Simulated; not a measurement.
A crystal relaxed with r2SCAN+rVV10 has space group I4/m (No. 87) and a = 8.939 Å, c = 13.246 Å.

```tsv
atom	site	x	y	z
La	2a	0.0000	0.0000	0.0000
Tl	16i	0.8400	0.6338	0.1599
Tl	2b	0.5000	0.5000	0.0000
Xx	8h	0.6696	0.8457	0.0000
Xx	4e	0.5000	0.5000	0.2580
```

r2SCAN gives an indirect gap of 0.73 eV, from Γ to Γ–M (0.39 of the way from Γ); the least direct gap is 1.06 eV at Γ–M (0.20 of the way from Γ). With HSE06 the valence top lies at Γ and the conduction bottom at Γ–M (0.39 of the way from Γ), 0.77 eV higher; the smallest vertical gap, at Γ–M (0.20 of the way from Γ), is 1.13 eV. Meshes: r2SCAN 4×4×4, HSE06 2×2×2.

**Question.** Which element is Xx?
A. Se
B. Te
C. S
D. O

**Answer.** B. Xx is Te: a 16-atom cell of LaTl9Te6 (I4/m) from a materials database. Around La lie 6 Te at 3.21–3.26 Å; around Tl lie 5 Te at 3.22–3.73 Å; around Tl lie 6 Te at 3.42–3.44 Å; around Te lie 7 Tl at 3.22–3.53 Å and 1 La at 3.26 Å; around Te lie 1 La at 3.21 Å and 9 Tl at 3.42–3.73 Å.

(Simulation; spin polarisation is off.)

Spin-orbit coupling is left out; in compounds of Pb, Bi, Tl or Hg it can lower a gap by up to about 1 eV, split its edges or invert the bands.

Where an edge lies off the special points, it is a point of the mesh or the k point where a search put PBE's edge or least direct gap, reused for the other functionals, whose own edges may lie a little apart.

The meshes of the hybrids are coarse, so their gaps aren't converged to the digits shown.

Time and hardware: 6 timed runs behind this (inputs of 16 atoms) took 6 s to 1.7 min of wall time each (median 18 s), on one NVIDIA H100 GPU, with 2 threads of AMD EPYC 7R13 (Zen 3). Of these: r2SCAN single point, 6 s; PBE band structure, 6.7 s; r2SCAN+rVV10 relaxation, 22 s; HSE06 single point, 1.7 min. This isn't a like-for-like benchmark. The hosts were shared, so the times are rough. The program was a development build.
